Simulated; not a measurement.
Runs of the program on AlGaN2. The structure is trigonal, space group P3m1 (No. 156). Conventional cell: a = 3.145 Å, b = 3.145 Å, c = 5.097 Å, α = 90.00°, β = 90.00°, γ = 120.00°. Ga (site symmetry 3m) has 4 N at 1.93 to 1.96 Å as nearest neighbours. Al (site symmetry 3m) is surrounded by 4 N at 1.89 to 1.90 Å. Around N (site symmetry 3m) lie 1 Al at 1.89 Å and 3 Ga at 1.93 Å. N (site symmetry 3m) has 3 Al at 1.90 Å and 1 Ga at 1.96 Å as nearest neighbours. The cell comes from a database or a generator and needn't be the stable form of this composition.

```csv
task,level,cutoff (eV),points for each segment of the path,gap on the mesh (eV),pressure (GPa),V0 of scaled cells (Å³/atom),B0 (GPa),largest force (eV/Å)
band structure,PBEsol,420,14,2.82,(b),-,-,0.14
band structure,LDA,420,14,2.89,(a),-,-,(c)
band structure,r2SCAN,500,14,3.37,-0.4,-,-,0.08
equation of state,LDA,420,-,-,-,10.64,207,-
equation of state,r2SCAN,500,-,-,-,10.90,204,-
equation of state,PBEsol,420,-,-,-,10.93,195,-
```

Alike in all rows: potentials or basis built-in PAW; no spin polarisation; cell as given; k mesh 10 × 10 × 5; smearing fermi-dirac 0.05 eV.

Question: Fill in the values left out.

Answer: (a) -5.0; (b) 0.2; (c) 0.18.

Caveats: the PAW data sets come from PBE, with cores solved anew for the run's functional, which leaves a small shift of forces and pressure (some runs); the cell was scaled at fixed shape and fractional positions, which overstates the stiffness of a crystal with free parameters, most of all of layers and chains (some runs); the PAW data sets were made with another functional, which shifts forces and pressure a little (some runs).

A k mesh can miss the band edges, and the runs leave out spin-orbit coupling on Ga.

Runs at the PBE level aren't shown here.

Wall time of the runs with 4 atoms in the input: PBEsol band structure, 6.6 s; LDA band structure, 8.6 s; r2SCAN band structure, 15 s; LDA equation of state, 19 s; PBEsol equation of state, 20 s; r2SCAN equation of state, 40 s. They ran on one thread of Intel Xeon at 2.3 GHz. This isn't a like-for-like benchmark. The hosts were shared, and the program was a development build.
